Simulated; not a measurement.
# Calculated with an electronic-structure code: RbYS2, settings compared

The input file (plane waves):

```yaml
crystal:
  lattice:
    - [4.097288, 0.0, 0.0]
    - [-2.048644, 3.548362, 0.0]
    - [-2.048644, 1.182787, 7.7084]
  atoms:
    - { symbol: "Y", position: [0.5, 0.5, 0.5] }
    - { symbol: Rb, position: [0.0, 0.0, 0.0] }
    - { symbol: S, position: [0.2309, 0.7691, 0.6927] }
    - { symbol: S, position: [0.7691, 0.2309, 0.3073] }
  symmetry: { tolerance: 0.0003 }
kpoints:
  mp_grid: { grid: [5, 5, 5], shift: [0, 0, 0] }
magnetization:
  spin_polarized: false
scf:
  occupations: { method: fermi_dirac }
hamiltonian:
  pseudopotentials: { kind: paw }
  xc: pbe
basis:
  ecutwfc: 420
output:
  forces: true
  stress: true
  eigenvalues: true
```

Launch command:

```bash
dft run input.yaml --threads 1 --pin off --max-ram 2560MiB --backend cpu --events-out ev --progress --plain --runs-dir out
```

Origin of the cell: a database entry, scaled a little.

The smearing width isn't typed, so it takes its default of 0.1 eV.

Output of this run (shortened):

```
Warning: crystal.lattice misses the space group found at crystal.symmetry.tolerance 3.0e-4 in a digit that the deck types, which is why this is a warning: making the lattice exact moves one o […]
Pseudopotentials: kind: paw
Pseudopotential: Y, paw, valence charge 11, recommended cutoff 420 eV (normal), Y.paw
Pseudopotential: Rb, paw, valence charge 9, recommended cutoff 420 eV (normal), Rb.paw
Pseudopotential: S, paw, valence charge 6, recommended cutoff 420 eV (normal), S.paw
Functional definition: PBE
  exchange = pbe_x(kappa = kappa, mu = beta*pi^2/3)
  correlation = pbe_c(beta = beta)
Crystal: 4 atoms, lattice volume = 112.070 Å³
Basis set: ecut = 420 eV, 2203 PW (Γ), exchange–correlation on 60×60×108 points (8 copies of the dense FFT grid, shifted against one another)
Bands: 20, of which v1, the nominal top of the filled ones, is band 16 counted from 1 (15 counted from 0)
Symmetry: 12 space group operations
[… 8 lines left out …]
Initial density: superposition of atomic densities (neutral atoms: chi_scale 0, normalization atom), corrected by the library's trained network
Functional: x = pbe(κ = 0.804, μ = 0.219515), c = pbe(β = 0.066725)
SCF iter   1: F=—  HF=-8927.670874 eV  Δρ=6.37e-4  dr2=6.54e-4
SCF iter   2: F=—  HF=-8927.670210 eV  Δρ=2.61e-4  dr2=9.21e-5
SCF iter   3: F=—  HF=-8927.670180 eV  Δρ=9.30e-5  dr2=9.72e-6
SCF iter   4: F=—  HF=-8927.670187 eV  Δρ=3.66e-5  dr2=1.56e-6
SCF iter   5: F=-8927.670188 eV  HF=-8927.670188 eV  Δρ=6.15e-6  dr2=4.81e-8
SCF iter   6: F=-8927.670188 eV  HF=-8927.670188 eV  Δρ=1.45e-6  dr2=3.06e-9
SCF 1 converged in 6 iterations: F = -8927.670188 eV  dr2 = 3.06e-9
SCF converged after 6 iterations
Free energy (F): -8927.670188 eV
Harris-Foulkes:  -8927.670188 eV  (|F-HF|=4.64e-9)
Internal energy: -8927.670186 eV  (E = F + TS)
E sigma→0 (E₀):  -8927.670187 eV
Entropy (-TS):   -0.000002 eV (-0.001 meV/atom)
Fermi energy:    6.689590 eV
--- Per-component energies (eV) ---
  E_band       = -207.625597
  E_kinetic    = 711.893091
  E_local      = -1508.654116  (includes V_loc(G=0)·N_el)
  E_nonlocal   = 278.922694
  E_hartree    = 461.986470
  E_xc         = -500.600609
  E_vxc        = -514.007449  (∫ρ·V_xc dr)
  E_paw        = -6643.737866  (= ΣΔE_a)
  E_vpaw       = -99.754030  (= ΣTr[D̂ρ^β])
  E_aug_tail   = 0.000006  (compensation charges beyond the density's cutoff)
  E_ewald      = -1727.479856
  E_smearing   = -0.000002  (= −TS)
  Σ components = -8927.670188   (vs F -8927.670188, Δ=0.00e0)
--- Forces (eV/Å), atoms counted from 1 ---
  atom   1  Y      0.000000     0.000000     0.000000
  atom   2  Rb     0.000000     0.000000     0.000000
  atom   3  S      0.000000     0.000000    -0.115777
  atom   4  S      0.000000    -0.000000     0.115777
  max |Σ_I F_I| component: 1.39e-17 eV/Å
--- Stress (GPa, compression-positive) ---
       -0.674340       0.000000       0.000000
       -0.000000      -0.674340       0.000000
       -0.000000       0.000000      -0.718468
  P = ⅓ Tr σ = -0.6890 GPa (-6.890 kbar)
```

The same input was run again with these changes:

1. `scf.occupations.method` fermi_dirac → methfessel_paxton; `scf.occupations.width` default → 0.025
2. `scf.lower_state_search` default → standard; `scf.convergence.dr2_threshold` default → 1.0e-06
3. `scf.occupations.method` fermi_dirac → tetrahedron; `scf.algorithm` default → direct_min
4. `scf.lower_state_search` default → full

| run | end | SCF iterations | P (GPa) | max force component (eV/Å) | moment (μB) | ΔE(σ→0) (meV/atom) |
| --- | --- | --- | --- | --- | --- | --- |
| base | converged | 6 | -0.69 | 0.116 | – | 0 |
| 1 | converged | 5 | -0.69 | 0.116 | – | 0.00 |
| 2 | converged | 6 | -0.69 | 0.116 | – | 0.00 |
| 3 | input refused | 0 | – | – | – | – |
| 4 | converged | 9 | -0.69 | 0.116 | – | 0.00 |

Energies are compared only where functional, datasets, charge and starting cell are the same.

Run 2: the SCF threshold is loose for forces.

Time of the base run: 1.8 s of wall time on 1 CPU thread(s) of a shared host, from the program's own first density.
